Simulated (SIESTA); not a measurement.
MoN2:

```xyz
6
Lattice="5.3647 -1.8690 0.0000 5.3647 1.8690 0.0000 -1.5858 0.0000 3.8732" Properties=species:S:1:pos:R:3 pbc="T T T"
Mo    6.1302    0.0000    1.1923
Mo    3.0134    0.0000    2.6809
N     4.9368    0.0000    3.2725
N     4.2068    0.0000    0.6007
N     8.0594    0.0000    2.1556
N     1.0842    0.0000    1.7177
```

The cell comes from a database or a generator and needn't be the stable form of this composition.

Program: SIESTA 5.4.2. Alike in all runs: task band structure; no spin polarisation; cell as given; k mesh 8 × 8 × 7; smearing fermi-dirac 0.05 eV; grid cutoff 800 Ry; energy shift 0.003 Ry.

Question: Order these runs on this cell by their pressure, lowest first.
A. level PBEsol; potentials or basis PseudoDojo 0.4 standard (PBEsol files), DZP (energy shift 0.003 Ry; two zetas on semicore shells)
B. level PBEsol; potentials or basis PseudoDojo 0.4 standard (PBEsol files), DZ (energy shift 0.003 Ry; two zetas on semicore shells)
C. level LDA; potentials or basis PseudoDojo 0.4 standard (LDA files), DZP (energy shift 0.003 Ry; two zetas on semicore shells)
D. level PBEsol; potentials or basis PseudoDojo 0.4 standard (PBEsol files), SZ (energy shift 0.003 Ry)

Answer: C (-6.7 GPa), A (-2.6 GPa), B (-0.8 GPa), D (1.5 GPa).

Caveats: the basis of atomic orbitals isn't converged, which shifts pressures, moduli and gaps; the basis has no polarisation orbitals (some runs).

Wall-clock times with 6 atoms in the input: PBEsol band structure (3 runs), 54 s to 3.3 min each on one thread of Arm Neoverse V2; LDA band structure, 4.9 min on one thread of Intel Xeon 6975P-C (Granite Rapids). Launch command of the longest: `siesta < MoN2.fdf > MoN2.out 2>&1`. This isn't a like-for-like benchmark. The hosts were shared with other jobs, which can slow a run.
